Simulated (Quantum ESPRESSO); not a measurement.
The system is CsGeBr3.

```
CELL_PARAMETERS angstrom
3.96928 2.29167 3.33497
-3.96928 2.29167 3.33497
0.00000 -4.58333 3.33497
ATOMIC_POSITIONS crystal
Cs 0.00130 0.00130 0.00130
Br 0.50547 0.02867 0.50547
Br 0.50547 0.50547 0.02867
Br 0.02867 0.50547 0.50547
Ge 0.47708 0.47708 0.47708
```

The cell comes from a database or a generator and needn't be the stable form of this composition.

Base run:

| Property | Result |
| --- | --- |
| Program | Quantum ESPRESSO 7.5 |
| Functional | PBEsol |
| Potentials or basis | GBRV 1.5 PBEsol |
| Cutoff | 612 eV |
| Density cutoff | 4898 eV |
| k mesh | 5 × 5 × 5 |
| Occupations | fermi-dirac, width 0.05 eV |
| Spin | no spin polarisation |

Its results: pressure -0.7 GPa; largest force 0.155 eV/Å.

The run is repeated on the same cell with these changes: functional from PBEsol to LDA; potentials or basis from GBRV 1.5 PBEsol to GBRV 1.5 LDA. What comes out?

Pressure -2.0 GPa; largest force 0.096 eV/Å.

Not every run made on this cell is shown here.

Wall-clock times with 5 atoms in the input: PBEsol single point, 70 s; LDA band structure, 3.6 min. They ran on 2 MPI ranks of Arm Neoverse V2. The times give a sense of scale, and aren't a controlled comparison. The hosts were shared, so the times are rough.
